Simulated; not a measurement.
The system is CuPt.

```
CELL_PARAMETERS angstrom
1.36230 0.78652 4.24445
-1.36230 0.78652 4.24445
0.00000 -1.57305 4.24445
ATOMIC_POSITIONS crystal
Pt 0.50000 0.50000 0.50000
Cu 0.00000 0.00000 0.00000
```

The cell comes from a database or a generator and needn't be the stable form of this composition.

| Property | Result |
| --- | --- |
| Program | unnamed code |
| Task | relaxation of cell and atoms |
| Functional | PBEsol |
| Potentials or basis | all-electron LAPW, scalar-relativistic |
| Basis error allowed | 0.001 eV/atom |
| k mesh | 11 × 11 × 11 |
| Occupations | fermi-dirac, width 0.05 eV |
| Spin | no spin polarisation |

At the start: volume 13.64 Å³/atom.

Q: Where does the relaxation end?

A: Over 6 steps the energy falls by 3.0 meV/atom and the volume is 13.40 Å³/atom (-1.8 %); space group R-3m (No. 166, to 0.05 Å).

Step by step:
```
step  energy change (eV)  largest force (eV/Å)  volume (Å³)
   1              0.0000                0.0000        27.29
   2             -0.0045                0.0000        26.59
   3             -0.0060                0.0000        26.82
   4             -0.0060                0.0000        26.81
   5             -0.0060                0.0000        26.80
   6             -0.0060                0.0000        26.80
```

Final structure:
```cif
data_structure
_symmetry_space_group_name_H-M 'P 1'
_symmetry_Int_Tables_number 1
_cell_length_a 4.5020
_cell_length_b 4.5020
_cell_length_c 4.5020
_cell_angle_alpha 35.002
_cell_angle_beta 35.002
_cell_angle_gamma 35.002
_cell_volume 26.80
loop_
_atom_site_label
_atom_site_type_symbol
_atom_site_fract_x
_atom_site_fract_y
_atom_site_fract_z
_atom_site_occupancy
Pt1 Pt 0.50000 0.50000 0.50000 1
Cu1 Cu 0.00000 0.00000 0.00000 1
```

Time and hardware: the PBEsol cell relaxation behind this (2 atoms in its input) took 3.2 min on one thread of Arm Neoverse V2, with a peak memory of 0.68 GiB. The command was `dft run input.yaml --threads 1 --pin off --max-ram 3072MiB --backend cpu --events-out ev --progress --plain --runs-dir out`. The host was shared, so the time is rough. The program was a development build.
